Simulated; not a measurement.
# MgTe (Fm-3m): settings compared

The runs below take MgTe through relaxation of cell and atoms, with HSE03, HSEsol, B3LYP.

Everything below comes from runs of the program. Logs are shortened: lines on timing, memory, paths and dates and some standing lists are left out, and cuts for length are marked.

## 1. Starting point

It takes space group Fm-3m (No. 225, cubic). Conventional cell: a = 5.945 Å, b = 5.945 Å, c = 5.945 Å, α = 90.00°, β = 90.00°, γ = 90.00°. Around Te (site symmetry m-3m) lie 6 Mg at 2.97 Å. Around Mg (site symmetry m-3m) lie 6 Te at 2.97 Å.

The cell comes from a database or a generator and needn't be the stable form of this composition.

## 2. Relaxation of cell and atoms, HSE03

input.yaml

```yaml
crystal:
  lattice:
    - [0.0, 2.97239522, 2.97239522]
    - [2.97239522, 0.0, 2.97239522]
    - [2.97239522, 2.97239522, 0.0]
  atoms:
    - { symbol: Te, position: [0.5, 0.5, 0.5] }
    - { symbol: Mg, position: [0.0, 0.0, 0.0] }
hamiltonian:
  xc: { exchange: pbe, correlation: pbe, exx: { coeff: 0.25, omega: 0.3 } }
  pseudopotentials: { kind: paw }
kpoints:
  mp_grid: { grid: [4, 4, 4] }
scf:
  occupations: { method: fermi_dirac, width: 0.05 }
output:
  forces: true
  stress: true
  eigenvalues: true
relax:
  f_tol: 0.01
  max_steps: 40
  cell: { stress_tol: 0.05 }
```

Potentials or basis: built-in PAW.

Started as:

```sh
$ dft run input.yaml --threads 2 --pin off --max-ram 5632MiB --backend cpu --events-out ev --progress --plain --runs-dir out
```

Output:

```text
Warning: RAYON_NUM_THREADS=2 ignored (pool sized by the plan → 2); use --threads N
Engine: dft, aarch64-unknown-linux-gnu
Pseudopotentials: kind: paw
Pseudopotential: Te, paw, valence charge 16, recommended cutoff 420 eV (normal), Te.paw
Pseudopotential: Mg, paw, valence charge 10, recommended cutoff 420 eV (normal), Mg.paw
Functional definition: unnamed
  parameter a_1 = 0.25
  parameter omega_1 = 0.3/angstrom
  exchange = pbe_x + (-a_1)*pbe_x_sr(omega_1) + a_1*exact_x_sr(omega_1)
  correlation = pbe_c
Crystal: 2 atoms, lattice volume = 52.523 Å³
Basis set: ecut = 420 eV, 965 PW (Γ), exchange–correlation on 60×60×60 points (8 copies of the dense FFT grid, shifted against one another)
Bands: 17, of which v1, the nominal top of the filled ones, is band 13 counted from 1 (12 counted from 0)
Symmetry: 48 space group operations
Space group: Fm-3m (ITA 225), of the structure as read, at distance tolerance 3.7e-5 Å
k-points: 8 of 64
Non-local potential: Te, projectors of the file, l = 0: 2, l = 1: 2, l = 2: 2, l = 3: 2
Non-local potential: Mg, projectors of the file, l = 0: 3, l = 1: 2, l = 2: 1
PAW form: soft (Blöchl's): semilocal exchange-correlation on the pseudo side does not see the compensation charge
PAW frozen core: Te, regenerated for the run's functional, and the local potential with it (the file was generated under x = pbe(κ = 0.804, μ = 0.2195149727645171), c = pbe(β = 0.06672455060314922))
PAW frozen core: Mg, regenerated for the run's functional, and the local potential with it (the file was generated under x = pbe(κ = 0.804, μ = 0.2195149727645171), c = pbe(β = 0.06672455060314922))
PAW one-centre angular grid: Te, 590 points (default); XC on 64 Gauss nodes
PAW one-centre angular grid: Mg, 110 points (default); XC on 96 Gauss nodes
Initial density: superposition of atomic densities (neutral atoms: chi_scale 0, normalization atom), corrected by the library's trained network
Initial wavefunctions: pseudopotential atomic-orbital guess
Functional: x = pbe(κ = 0.804, μ = 0.2195149727645171), c = pbe(β = 0.06672455060314922), warm-up for x = pbe(κ = 0.804, μ = 0.2195149727645171) + 0.25 (exact − pbe) at short range (hse, ω = 0.3 Å⁻¹), c = pbe(β = 0.06672455060314922)
SCF iter   1: F=—  HF=-8905.295402 eV  |F-HF|=—  |Δ(HF+E_count)|=         —  Δρ=5.19e-4  dr2=1.29e-4  ethr=1.77e-3  ⟨swp⟩=9.8  Hψ=606  notcnv=0
preconditioner: auto → none  [insulator: Δε(μ)=0.424 eV  Ē_g=9.454 eV  σ=0.050 eV  W_gap=0.97  n_scr=14 (ndim 8)  ℏωp=14.5 eV  f_vac=0.000  D(μ)=0.05/eV (n_scr^D=0)]
SCF iter   2: F=—  HF=-8905.295736 eV  |F-HF|=—  |Δ(HF+E_count)|=   3.34e-4  Δρ=2.59e-4  dr2=2.92e-5  ethr=4.95e-7  ⟨swp⟩=4.4  Hψ=442  notcnv=0
iter 3 solved again at ethr=2.55e-9 eV; its pass at ethr=1.12e-7 eV (dr2=6.62e-7 eV) is discarded
SCF iter   3: F=-8905.295792 eV  HF=-8905.295792 eV  |F-HF|=9.32e-8  |Δ(HF+E_count)|=   5.55e-5  Δρ=3.43e-5  dr2=6.69e-7  ethr=2.55e-9  ⟨swp⟩=3.5  Hψ=547  notcnv=0
SCF 1 stopped early in 3 iterations: F = -8905.295792 eV  dr2 = 6.69e-7
Initial density: handed on by an earlier stage of this run
Initial wavefunctions: those handed on with the density
Functional: x = pbe(κ = 0.804, μ = 0.2195149727645171) + 0.25 (exact − pbe) at short range (hse, ω = 0.3 Å⁻¹), c = pbe(β = 0.06672455060314922)
Exchange kernel: α = 0.2500, screened, ω = 0.3000 Å⁻¹, Wigner–Seitz truncation, v(0) = 502.5208 eV·Å³, q-mesh 4×4×4, nearest image of the exchange supercell L = 16.81 Å, pair-density grid 15×15×15, without the augmentation charges, whose exchange is taken in its separable form by FFT convolution over the k-point mesh (sized by the pseudopotential files, 24×24×24 at the most), smooth part of the exact exchange by density-matrix convolution
Frozen-core exchange: fock
SCF iter   1: F=—  HF=-8910.200708 eV  |F-HF|=—  |Δ(HF+E_count)|=         —  Δρ=3.48e-3  dr2=4.55e-3  ethr=2.57e-8  ⟨swp⟩=9.4  Hψ=787  notcnv=0
preconditioner: auto → none  [insulator: Δε(μ)=0.913 eV  Ē_g=10.462 eV  σ=0.050 eV  W_gap=1.00  n_scr=14 (ndim 8)  ℏωp=14.5 eV  f_vac=0.000  D(μ)=0.00/eV (n_scr^D=0)]
SCF iter   2: F=—  HF=-8910.198452 eV  |F-HF|=—  |Δ(HF+E_count)|=   2.26e-3  Δρ=1.29e-3  dr2=6.69e-4  ethr=2.57e-8  ⟨swp⟩=5.0  Hψ=478  notcnv=0
SCF iter   3: F=—  HF=-8910.200626 eV  |F-HF|=—  |Δ(HF+E_count)|=   2.17e-3  Δρ=5.56e-4  dr2=1.22e-4  ethr=2.57e-8  ⟨swp⟩=4.9  Hψ=468  notcnv=0
SCF iter   4: F=—  HF=-8910.200594 eV  |F-HF|=—  |Δ(HF+E_count)|=   3.27e-5  Δρ=1.20e-4  dr2=5.35e-6  ethr=2.57e-8  ⟨swp⟩=4.0  Hψ=374  notcnv=0
SCF iter   5: F=-8910.200609 eV  HF=-8910.200608 eV  |F-HF|=7.46e-7  |Δ(HF+E_count)|=   1.41e-5  Δρ=2.50e-5  dr2=2.74e-7  ethr=1.56e-8  ⟨swp⟩=4.0  Hψ=283  notcnv=0
SCF 2 stopped early in 5 iterations: F = -8910.200609 eV  dr2 = 2.74e-7
[... 85 lines left out ...]
Exchange kernel: α = 0.2500, screened, ω = 0.3000 Å⁻¹, Wigner–Seitz truncation, v(0) = 502.5232 eV·Å³, q-mesh 4×4×4, nearest image of the exchange supercell L = 16.84 Å, pair-density grid 15×15×15, without the augmentation charges, whose exchange is taken in its separable form by FFT convolution over the k-point mesh (sized by the pseudopotential files, 24×24×24 at the most), smooth part of the exact exchange by density-matrix convolution
Frozen-core exchange: fock
iter 1 solved again at ethr=1.95e-9 eV; its pass at ethr=1.00e-1 eV (dr2=5.07e-7 eV) is discarded
SCF iter   1: F=—  HF=-8910.200649 eV  |F-HF|=—  |Δ(HF+E_count)|=         —  Δρ=2.16e-4  dr2=5.61e-7  ethr=1.95e-9  ⟨swp⟩=14.9  Hψ=966  notcnv=1
preconditioner: auto → none  [insulator: Δε(μ)=0.906 eV  Ē_g=10.912 eV  σ=0.050 eV  W_gap=1.00  n_scr=14 (ndim 8)  ℏωp=14.5 eV  f_vac=0.000  D(μ)=0.00/eV (n_scr^D=0)]
SCF iter   2: F=—  HF=-8910.200733 eV  |F-HF|=—  |Δ(HF+E_count)|=   8.42e-5  Δρ=1.08e-4  dr2=1.77e-7  ethr=1.95e-9  ⟨swp⟩=2.9  Hψ=254  notcnv=0
iter 3 solved again at ethr=1.33e-12 eV; its pass at ethr=4.86e-10 eV (dr2=3.46e-10 eV) is discarded
SCF iter   3: F=—  HF=-8910.200761 eV  |F-HF|=—  |Δ(HF+E_count)|=   2.77e-5  Δρ=1.58e-6  dr2=3.53e-10  ethr=1.33e-12  ⟨swp⟩=4.4  Hψ=663  notcnv=0  defer=1
SCF iter   4: F=—  HF=-8910.200761 eV  |F-HF|=—  |Δ(HF+E_count)|=   5.76e-9  Δρ=2.77e-7  dr2=3.81e-11  ethr=1.29e-12  ⟨swp⟩=4.5  Hψ=452  notcnv=0  defer=29
SCF iter   5: F=-8910.200761 eV  HF=-8910.200761 eV  |F-HF|=8.05e-7  |Δ(HF+E_count)|=  1.09e-11  Δρ=1.02e-7  dr2=6.36e-12  ethr=1.00e-12  ⟨swp⟩=2.9  Hψ=260  notcnv=0
SCF 11 converged in 5 iterations: F = -8910.200761 eV  dr2 = 6.36e-12
hybrid outer 1: dexx = +1.394e-8 eV, tail = 5.29e-10 eV
Exchange kernel: α = 0.2500, screened, ω = 0.3000 Å⁻¹, Wigner–Seitz truncation, v(0) = 502.5232 eV·Å³, q-mesh 4×4×4, nearest image of the exchange supercell L = 16.84 Å, pair-density grid 15×15×15, without the augmentation charges, whose exchange is taken in its separable form by FFT convolution over the k-point mesh (sized by the pseudopotential files, 24×24×24 at the most), smooth part of the exact exchange by density-matrix convolution
Frozen-core exchange: fock
SCF iter   1: F=—  HF=-8910.200761 eV  |F-HF|=—  |Δ(HF+E_count)|=         —  Δρ=2.17e-7  dr2=2.17e-11  ethr=1.02e-11  ⟨swp⟩=12.4  Hψ=569  notcnv=0
SCF iter   2: F=-8910.200761 eV  HF=-8910.200761 eV  |F-HF|=5.46e-12  |Δ(HF+E_count)|=    0.00e0  Δρ=7.80e-8  dr2=3.49e-12  ethr=1.00e-12  ⟨swp⟩=2.0  Hψ=241  notcnv=0
SCF 12 converged in 2 iterations: F = -8910.200761 eV  dr2 = 3.49e-12
  Residual-converged pass: ⟨swp⟩=4.0  Hψ=417  notcnv=0  max |occ|·‖R‖ = 8.7e-9 eV (tolerance 1.0e-8 eV)  dr2=3.42e-12  dr2_onsite=2.75e-13  max |Δocc| = 4.4e-16
hybrid outer 2: dexx = +9.578e-12 eV, tail = 7.59e-12 eV, Δε = 1.53e-5 eV (about 1.52e-6 eV left of the loop's levels)
relax step   4: F+E_penalty+E_count = -8910.20076149 eV  Δ(F+E_penalty+E_count) = -4.216e-5 eV  max|allowed force component| = 1.298e-30 eV/Å  Δτ_max = 0.0000 Å  P = -0.000 GPa  Ω = 52.740 Å³  stress off target by 3.64e-4 GPa  SCF on the basis re-selected at this cell (its energy is not comparable with the rows above)  (7 SCF iters)
basis re-selected at this cell: Δ(F+E_penalty+E_count) = -4.216e-5 eV, ΔP = -0.000 GPa vs the last step (what re-selecting the basis moved, of the pressure what is left beyond the Pulay correction that the steps carried, after the strain that the cell walked since its last selection, with what the two solves' SCF thresholds leave and, on support functions, any second-order correction that the steps lacked; it is no measure of the basis error at this ecutwfc). This SCF's stress stands 3.64e-4 GPa from its target on what of the cell is left free (relax.cell.stress_tol is 5.00e-2 GPa) and its largest allowed force component is 1.30e-30 eV/Å (relax.f_tol is 1.00e-2 eV/Å): within both
hybrid SCF converged: 2 outer / 7 inner (+0 warm-up), last move |dexx| = 9.58e-12 eV, tail = 7.59e-12 eV
Stability not checked: this state was not tested for a lower state beside it, because the functional holds exact exchange (a hybrid, or Hartree-Fock), whose exchange loop this test does not read (fock_operator; see scf.lower_state_search)
Free energy (F): -8910.200761 eV
Frozen-core exchange: fock
Harris-Foulkes:  -8910.200761 eV  (|F-HF|=5.46e-12)
Internal energy: -8910.200750 eV  (E = F + TS)
E sigma→0 (E₀):  -8910.200756 eV
Entropy (-TS):   -0.000011 eV (-0.006 meV/atom)
Fermi energy:    7.759021 eV
--- Per-component energies (eV) ---
  E_band       = -664.688321
  E_kinetic    = 257.357005
  E_local      = -2792.751500  (includes V_loc(G=0)·N_el)
  E_nonlocal   = -216.413122
  E_hartree    = 1352.356875
  E_xc         = -126.790776
  E_vxc        = -116.781212  (∫ρ·V_xc dr)
  E_exx        = -92.104225  (= α·E_x^exact, valence–valence)
  E_paw        = -4895.795773  (= ΣΔE_a)
  E_vpaw       = -316.604562  (= ΣTr[D̂ρ^β])
  E_aug_tail   = -0.000176  (compensation charges beyond the density's cutoff)
  E_ewald      = -2395.837571
  E_core_change = -0.221488  (= ΣΔE_core)
  E_smearing   = -0.000011  (= −TS)
  E_closure    = 0.000000  (closes the sum)
  Σ components = -8910.200761   (vs F -8910.200761, Δ=0.00e0)
--- Forces (eV/Å), atoms counted from 1 ---
  atom   1  Te     0.00000000    -0.00000000    -0.00000000
  atom   2  Mg    -0.00000000     0.00000000     0.00000000
  max |Σ_I F_I| component: 1.61e-30 eV/Å
--- Stress (GPa, compression-positive) ---
       -0.000364      -0.000000      -0.000000
        0.000000      -0.000364       0.000000
       -0.000000      -0.000000      -0.000364
  P = ⅓ Tr σ = -0.0004 GPa (-0.004 kbar)
--- Band table (eV; the first three rows and the last of 8) ---
  k-point 0: bands = ["-73.9681", "-38.8672", "-38.8672", "-38.8672", "-30.5668", "-30.5668", "-30.5548", "-30.5548", "-30.5548", "-5.0847", "7.3056", "7.3056", "7.3056", "10.1720", "13.9500", "13.9500", "13.9500"]
  k-point 1: bands = ["-73.9681", "-38.8679", "-38.8674", "-38.8674", "-30.5666", "-30.5666", "-30.5544", "-30.5540", "-30.5540", "-4.5464", "4.2003", "7.0016", "7.0016", "11.3709", "13.3367", "13.3367", "14.5765"]
  k-point 2: bands = ["-73.9680", "-38.8686", "-38.8675", "-38.8675", "-30.5665", "-30.5665", "-30.5540", "-30.5532", "-30.5532", "-3.8089", "2.1171", "6.7554", "6.7554", "11.0663", "12.3595", "12.3595", "14.1913"]
  k-point 7: bands = ["-73.9680", "-38.8682", "-38.8682", "-38.8678", "-30.5673", "-30.5658", "-30.5537", "-30.5537", "-30.5519", "-3.3831", "3.8573", "3.8573", "4.4456", "11.1160", "13.2853", "14.3787", "14.3787"]
--- Relaxed structure (3 steps of the walk, 3 accepted, 1 SCFs on fresh bases) ---
  F+E_penalty+E_count = -8910.20076149 eV   max|allowed force component| = 1.298e-30 eV/Å   (the final SCF, on the basis selected at the relaxed cell)
  cell:  # Å, volume = 52.7397 Å³
    - [5.8595656890891e-34, 2.9764772173764755, 2.9764772173764755]
    - [2.9764772173764755, 3.8215290246716924e-34, 2.9764772173764755]
    - [2.9764772173764755, 2.9764772173764755, -1.0191865553199457e-34]
  atoms:
    - { symbol: Te, position: [0.5, 0.5, 0.5] }
    - { symbol: Mg, position: [-1.0124042448470761e-36, 9.28037224442917e-37, 2.6153776325290066e-36] }
```

Run time: 28 s. Hardware: 2 threads of Arm Neoverse V1, shared host; peak memory 0.67 GiB.

Results:

| Quantity | Value |
| --- | --- |
| Free energy | -8910.2008 eV |
| Relaxed volume | 26.37 Å³/atom |
| Relaxed cell | a = 4.209 Å, b = 4.209 Å, c = 4.209 Å, α = 60.00°, β = 60.00°, γ = 60.00° |
| Space group after relaxing (to 0.05 Å) | Fm-3m (No. 225) |
| Energy gained by relaxing | 0.1 meV/atom |
| Ionic steps | 4 |
| Pressure after relaxing | 0.0 GPa |
| Band gap on the k mesh | 0.91 eV, indirect (least direct gap 2.85 eV) |

Step by step:
```csv
step,energy change (eV),largest force (eV/Å),volume (Å³)
1,0.0000,0.0000,52.52
2,-0.0001,0.0000,52.82
3,-0.0001,0.0000,52.74
4,-0.0002,0.0000,52.74
```

Final structure:
```
CELL_PARAMETERS angstrom
0.00000 2.97648 2.97648
2.97648 0.00000 2.97648
2.97648 2.97648 0.00000
ATOMIC_POSITIONS crystal
Te 0.50000 0.50000 0.50000
Mg 0.00000 0.00000 0.00000
```

Caveat: the k mesh is coarse (spacing up to 0.46 Å⁻¹), so the values aren't converged, least of all with exact exchange; the plane-wave basis is chosen anew once the cell has moved, so the energies of steps on either side of that aren't comparable; spin-orbit coupling is left out, which moves the levels of the heavy elements; the PAW data sets come from PBE, with cores solved anew for the run's functional, which leaves a small shift of forces and pressure. A k mesh can miss the band edges.

## 3. Relaxation of cell and atoms, HSEsol

input.yaml, as its differences from that of step 2:

```diff
@@ -9,3 +9,6 @@
 hamiltonian:
-  xc: { exchange: pbe, correlation: pbe, exx: { coeff: 0.25, omega: 0.3 } }
+  xc:
+    exchange: hjs_pbesol
+    correlation: pbesol
+    exx: { coeff: 0.25, omega: 0.207 }
   pseudopotentials: { kind: paw }
```

Potentials or basis: built-in PAW.

Started as:

```sh
$ dft run input.yaml --threads 2 --pin off --max-ram 5632MiB --backend cpu --events-out ev --progress --plain --runs-dir out
```

Wall time 28 s (2 threads of Arm Neoverse V1, shared host); peak memory 0.67 GiB.

Results (log left out):

* Free energy: -8844.7615 eV
* Relaxed volume: 25.77 Å³/atom
* Relaxed cell: a = 4.177 Å, b = 4.177 Å, c = 4.177 Å, α = 60.00°, β = 60.00°, γ = 60.00°
* Space group after relaxing (to 0.05 Å): Fm-3m (No. 225)
* Energy gained by relaxing: 1.5 meV/atom
* Ionic steps: 4
* Pressure after relaxing: 0.0 GPa
* Band gap on the k mesh: 1.08 eV, indirect (least direct gap 3.12 eV)

The path:
```
step  energy change (eV)  largest force (eV/Å)  volume (Å³)
   1              0.0000                0.0000        52.52
   2             -0.0028                0.0000        51.14
   3             -0.0032                0.0000        51.53
   4             -0.0031                0.0000        51.53
```

Final structure:
```
Te Mg
1.0
     0.00000    2.95361    2.95361
     2.95361    0.00000    2.95361
     2.95361    2.95361    0.00000
Te Mg
1 1
Direct
  0.50000 0.50000 0.50000
  0.00000 0.00000 0.00000
```

Levels at points of the mesh, in eV from the valence-band top:
```tsv
k point	band 9	band 10	band 11	band 12	band 13	band 14	band 15	band 16	band 17
(0.00, 0.00, 0.00)	-37.93	-12.66	0.00	0.00	0.00	3.14	6.81	6.81	6.81
(0.00, 0.00, -0.50)	-37.93	-11.32	-5.43	-0.58	-0.58	3.90	5.25	5.25	7.19
(0.00, -0.50, -0.50)	-37.93	-10.91	-4.61	-2.05	-2.05	1.08	3.65	11.38	11.38
```

Caveat: the k mesh is coarse (spacing up to 0.46 Å⁻¹), so the values aren't converged, least of all with exact exchange; the plane-wave basis is chosen anew once the cell has moved, so the energies of steps on either side of that aren't comparable; spin-orbit coupling is left out, which moves the levels of the heavy elements; the PAW data sets come from PBE, with cores solved anew for the run's functional, which leaves a small shift of forces and pressure. A k mesh can miss the band edges.

## 4. Relaxation of cell and atoms, B3LYP

input.yaml, as its differences from that of step 3:

```diff
@@ -9,6 +9,3 @@
 hamiltonian:
-  xc:
-    exchange: hjs_pbesol
-    correlation: pbesol
-    exx: { coeff: 0.25, omega: 0.207 }
+  xc: b3lyp
   pseudopotentials: { kind: paw }
@@ -22,2 +19,6 @@
   eigenvalues: true
+  write_density: true
+  write_potential: true
+  elf: true
+  volumetric_format: npy
 relax:
```

Started as:

```sh
$ dft run input.yaml --threads 2 --pin off --max-ram 5632MiB --backend cpu --events-out ev --progress --plain --runs-dir out
```

Run time: 27 s. Hardware: 2 threads of Arm Neoverse V1, shared host; peak memory 0.7 GiB.

Results (log left out):

| Item | Value |
| --- | --- |
| Free energy | -8924.0601 eV |
| Relaxed volume | 27.39 Å³/atom |
| Relaxed cell | a = 4.263 Å, b = 4.263 Å, c = 4.263 Å, α = 60.00°, β = 60.00°, γ = 60.00° |
| Space group after relaxing (to 0.05 Å) | Fm-3m (No. 225) |
| Energy gained by relaxing | 6.7 meV/atom |
| Ionic steps | 4 |
| Pressure after relaxing | 0.0 GPa |
| Band gap on the k mesh | 1.50 eV, indirect (least direct gap 3.24 eV) |

Step by step:
```
step  energy change (eV)  largest force (eV/Å)  volume (Å³)
   1              0.0000                0.0000        52.52
   2             -0.0115                0.0000        55.50
   3             -0.0131                0.0000        54.78
   4             -0.0135                0.0000        54.78
```

Final structure:
```xyz
2
Lattice="0.0000 3.0143 3.0143 3.0143 0.0000 3.0143 3.0143 3.0143 0.0000" Properties=species:S:1:pos:R:3 pbc="T T T"
Te    3.0143    3.0143    3.0143
Mg    0.0000    0.0000    0.0000
```

Levels at points of the mesh, in eV from the valence-band top:
| k point | band 11 | band 12 | band 13 | band 14 | band 15 | band 16 |
| --- | --- | --- | --- | --- | --- | --- |
| (0.00, 0.00, 0.00) | 0.00 | 0.00 | 0.00 | 3.24 | 7.52 | 7.52 |
| (0.00, 0.00, -0.50) | -4.91 | -0.48 | -0.48 | 4.59 | 5.78 | 5.78 |
| (0.00, -0.50, -0.50) | -4.06 | -1.79 | -1.79 | 1.50 | 4.67 | 11.39 |

Caveat: the k mesh is coarse (spacing up to 0.46 Å⁻¹), so the values aren't converged, least of all with exact exchange; the plane-wave basis is chosen anew once the cell has moved, so the energies of steps on either side of that aren't comparable; spin-orbit coupling is left out, which moves the levels of the heavy elements; the PAW data sets come from PBE, with cores solved anew for the run's functional, which leaves a small shift of forces and pressure. A k mesh can miss the band edges.

## 5. Overview

| level | gap on the mesh (eV) | pressure (GPa) | relaxed volume (Å³/atom) |
| --- | --- | --- | --- |
| HSE03 | 0.91 | 0.0 | 26.37 |
| HSEsol | 1.08 | 0.0 | 25.77 |
| B3LYP | 1.50 | 0.0 | 27.39 |

Alike in all rows: task relaxation of cell and atoms; potentials or basis built-in PAW; no spin polarisation; cell relaxed; k mesh 4 × 4 × 4; cutoff (eV) 420; smearing fermi-dirac 0.05 eV; the mesh is coarse, so values aren't converged.

Caveats: all runs use coarse meshes; the plane-wave basis is chosen anew once the cell has moved, so the energies of steps on either side of that aren't comparable; spin-orbit coupling is left out, which moves the levels of the heavy elements; the PAW data sets come from PBE, with cores solved anew for the run's functional, which leaves a small shift of forces and pressure.

Total energies depend on the potentials used, so only differences within one code and one set of settings carry meaning.
